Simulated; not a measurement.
Crystal: SnS.

```xyz
2
Lattice="0.0000 2.9000 2.9000 2.9000 0.0000 2.9000 2.9000 2.9000 0.0000" Properties=species:S:1:pos:R:3 pbc="T T T"
Sn    2.9000    2.9000    2.9000
S     0.0000    0.0000    0.0000
```

Measurements of this composition are mostly on another form, of space group No. 62.

Base run:

```yaml
Program: an electronic-structure code
Functional: PBEsol
Potentials_or_basis: all-electron PAW datasets made for the crystal
Cutoff: 260 eV (chosen from the basis error)
k_mesh: 6 × 6 × 6
Occupations: fermi-dirac, width 0.05 eV
Spin: no spin polarisation
```

Its results: band gap on the k mesh 0.71 eV, direct; pressure -2.2 GPa.

Task: The run is repeated on the same cell with these changes: functional from PBEsol to HSE06; cutoff from 260 eV (chosen from the basis error) to 290 eV (chosen from the basis error). What comes out?

Result: Band gap on the k mesh 0.45 eV, direct; pressure -0.2 GPa.

Caveats: spin-orbit coupling is left out, which moves the levels of the heavy elements.

A k mesh can miss the band edges.

Wall time of the runs with 2 atoms in the input: PBEsol single point, 1.3 s on 2 threads of Intel Xeon 6975P-C (Granite Rapids); HSE06 single point, 1.9 min on one thread of Arm Neoverse V2. The times give a sense of scale, and aren't a controlled comparison. The hosts were shared, so the times are rough. The program was a development build.
